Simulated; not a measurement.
Trial structure of Sr2ZrO4, not yet relaxed:

```
CELL_PARAMETERS angstrom
4.04084 0.00000 0.00000
0.00000 4.04084 0.00000
0.00000 0.00000 8.39670
ATOMIC_POSITIONS crystal
Sr 0.50000 0.50000 0.34382
Sr 0.50000 0.50000 0.73013
Zr 0.00000 0.00000 0.68012
O 0.51823 0.83561 0.99365
O 0.48177 0.16439 0.99365
O 0.16439 0.51823 0.99365
O 0.83561 0.48177 0.99365
```

All numbers below come from DFT PBE, scalar-relativistic, plane waves, PAW. Settings: cutoff 420 eV, Γ-centred mesh 4×4×2 on the computed 7-atom cell, Gaussian smearing of 0.10 eV; no spin polarisation.

The zero of energy is the elements' standard structures at the same level (O₂ as a molecule); no fitted shifts are applied.

Question: What does a single point on this coarse mesh give?

Answer: The pressure is 13.1 GPa (the mean over three directions, positive in compression), the largest force is 2.10 eV/Å, and the energy is +0.69 eV/atom against the elements. The shortest distance is 1.34 Å.

Question: How much does it gain on relaxing, and where does it end?

Answer: Relaxing gains about 2.7 eV/atom (the start's value is from the coarse mesh, so the gain is rough) in 40 ionic steps and ends at −1.97 eV/atom on the finer mesh. The symmetry goes from P4 (No. 75) to P4/mmm (No. 123). The volume per atom grows by 86.4 %, from 19.6 to 36.5 Å³. The shortest distance goes from 1.34 Å (O–O) to 2.01 Å (Zr–O). Conventional cell: a = 5.613 Å, c = 8.112 Å. Around Sr lie 4 O at 2.42 Å and 1 Sr at 2.84 Å; around Zr lie 4 O at 2.01 Å; O has 1 Zr at 2.01 Å and 2 Sr at 2.42 Å.

The last run used an 8×8×6 mesh (in the run's order of axes) for its 7-atom cell and Gaussian smearing of 0.10 eV. Weakly bound directions are ill-defined at this level, which has no dispersion term. The relaxation can't lower the symmetry of the start. A structure relaxed within its symmetry needn't be a true minimum. Another cell of Sr2ZrO4 relaxed alike, in I4/mmm (a Materials Project cell), lies 1.13 eV/atom lower, so this cell isn't the stable form at this level.

Wall time of the runs with 7 atoms in the input, where recorded: PBE single point (2 runs), 6.5 to 36 s each; PBE cell relaxation (3 runs), 2 to 4.5 min each. They ran on one thread of Arm Neoverse V1. Launch command: `dft run input.yaml --threads 1 --pin off --max-ram 2560MiB --backend cpu --events-out ev --progress --plain --runs-dir out`. Each time covers all that its run computed. The hosts were shared, and the program was a development build.
